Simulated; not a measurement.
**NbW: competing structures**

All numbers below come from DFT PBE, scalar-relativistic, plane waves, PAW. Settings: cutoff 420 eV, Γ-centred meshes spaced at most about 0.3 Å⁻¹, and about 0.25 Å⁻¹ or finer for metals (2π included), Gaussian smearing. No spin polarisation.

Formation energies are uncorrected and refer to the elements' standard structures at the same level.

All energies are static (0 K, no zero-point motion). Only the structures computed here compete, so a lower one can exist. Spin–orbit coupling, which can matter for W, is left out.

Invented guesses and database cells were relaxed alike, and ends that match in structure were merged. ΔE counts from the first row. Coordination counts all near atoms (those within 1.25 times the shortest distance at each site; a plus sign parts nearer from farther groups). The ends were matched against large subsets of the Crystallography Open Database and the Materials Project, so a missing match doesn't prove that a structure is unreported.

```csv
#,reached from,type and space group,atoms,Å³/atom,coordination,ΔE (meV/atom),gap on mesh (eV),in databases
1,a Materials Project cell,Cmmm (No. 65),2,16.9,"Nb 8+6, W 8+6",0,0.00,Materials Project
2,"FeS type (P4/nmm), changed on relaxing",P4/mmm (No. 123),2,17.4,"Nb 4+8, W 4+8",287,0.00,no match
3,CrB type (Cmcm),Cmcm (No. 63),4,17.8,"Nb 9, W 11",544,0.00,no match
4,LaBi type (Fm-3m),"rock salt, Fm-3m (No. 225)",2,19.2,"Nb 6, W 6",1233,0.00,no match
```

The lowest: Space group Cmmm (No. 65), orthorhombic, a = 3.228 Å, b = 4.561 Å, c = 4.601 Å. Nb is surrounded by 4 Nb at 2.79 Å, 4 W at 2.81 Å, 2 Nb at 3.23 Å and 4 W at 3.24 Å; W is surrounded by 4 W at 2.79 Å, 4 Nb at 2.81 Å, 2 W at 3.23 Å and 4 Nb at 3.24 Å. Its energy over the elements is −0.05 eV/atom. Whether it is stable depends on the other phases of the system, which aren't compared here. Materials Project cells can be hypothetical, and an observed structure of this formula, if there is one, may be missing.

Space group Cmmm (No. 65). a = 3.228 Å, b = 4.561 Å, c = 4.601 Å, α = 90.00°, β = 90.00°, γ = 90.00°
```csv
atom,site,symmetry,x,y,z
Nb,2a,mmm,0.0000,0.0000,0.0000
W,2c,mmm,0.5000,0.0000,0.5000
```

The second: Space group P4/mmm (No. 123), tetragonal, a = 2.698 Å, c = 4.776 Å. Nb is surrounded by 4 Nb at 2.70 Å and 8 W at 3.06 Å; W has 4 W at 2.70 Å and 8 Nb at 3.06 Å. Counting all near atoms, the first has Nb 8+6, W 8+6 and the second has Nb 4+8, W 4+8. Cells relaxed within their symmetry can be saddle points. Some types were kept out of the candidates beforehand, so the set may lack a known form.
